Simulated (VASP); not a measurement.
A run of VASP 6.6.1:

File INCAR:

```
SYSTEM = TaS2
PREC = Accurate
ENCUT = 520
EDIFF = 1E-7
ISMEAR = -1
SIGMA = 0.05
LREAL = .False.
LASPH = .True.
NELM = 100
ALGO = Normal
ISIF = 2
LWAVE = .False.
LCHARG = .True.
GGA = PE
LELF = .True.
LVHAR = .True.
NBANDS = 18
```

Contents of KPOINTS:

```
regular mesh
0
Gamma
  9 9 9
  0 0 0
```

The input POSCAR:

```
TaS2
1.0
    1.6688130158      0.9634896439      6.3284135830
   -1.6688130158      0.9634896439      6.3284135830
    0.0000000000     -1.9269792878      6.3284135830
Ta S
1 2
Direct
    0.1667489900      0.1667489900      0.1667489900
    0.4184459300      0.4184459300      0.4184459300
    0.5818050800      0.5818050800      0.5818050800
```

Potentials or basis: VASP PAW PBE potentials, release 64 (Ta_pv, S).

The run is started by

```console
$ cat potpaw_PBE.64/Ta_pv/POTCAR potpaw_PBE.64/S/POTCAR > POTCAR
$ mpirun -np 1 vasp_std > vasp.out
```

Hardware: 1 thread of AMD EPYC 9R45 (Zen 5), with other jobs on the host.

Question: Estimate the wall time of this run.

Answer: Wall time 3.3 min on 1 thread of AMD EPYC 9R45 (Zen 5) (shared host), peak memory 0.34 GiB. Counts: scf iterations 15, k points 85.
